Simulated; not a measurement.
## SF₆ on several surfaces: where does it stick?

Plane-wave DFT, PBE+D3(BJ), scalar-relativistic PAW potentials, cutoff 420 eV, no spin-orbit coupling; no spin polarisation. One SF₆ on the relaxed slab of each surface, relaxed from 2 starts; the lowest end is kept. E_ads counts from the clean slab and the free molecule, negative is bound, no zero-point or thermal terms.

```tsv
surface	area per molecule (Å²)	slab thickness (Å)
Ta (Im-3m)(110), top plane Ta	31	4.6
Si₃N₄ (P6_3/m)(100), top plane Si closed with F	44	5.4
W (Im-3m)(100), top plane W	40	4.7
```

**Question.** Order the surfaces by binding, and say what becomes of the molecule.

**Answer.**
```tsv
surface	E_ads (eV)	ends as	lowest atom over the slab (Å)
W (Im-3m)(100), top plane W	-6.42	F + F + F + SF₃	1.56
Ta (Im-3m)(110), top plane Ta	-0.31	one piece	3.22
Si₃N₄ (P6_3/m)(100), top plane Si closed with F	-0.09	one piece	2.76
```

**Question.** What does that mean for selective growth or etching at 600 K?

**Answer.** Where it stays in one piece the residence time is τ = 10⁻¹³ s × exp(−E_ads/k_BT): Ta (Im-3m)(110), top plane Ta 10^-10 s, Si₃N₄ (P6_3/m)(100), top plane Si closed with F 10^-12 s. Where it came apart without a barrier in the relaxation, the energy is that of a reaction, and the way back is recombination. The spread of 6.33 eV between the strongest and the weakest surface is 122 k_BT, which favours W (Im-3m)(100), top plane W. Selectivity in a process also hangs on barriers, coverage, defects and the groups that really cover the surface; few starts were tried, so lower ends can exist.

Spin-orbit coupling, left out, matters for the members with heavy elements. Spin was left out for W (Im-3m)(100), top plane W, where a magnetic state may lie lower. Slabs are thin, meshes coarse (errors of a tenth or two of an eV), and their faces ideal or simply closed, not reconstructed as in a reactor.

Cost: about 170 core-minutes for the runs cited, on Arm Neoverse V2, AMD EPYC 7R43 (Zen 3), Intel Xeon 6975P-C (Granite Rapids) (shared hosts).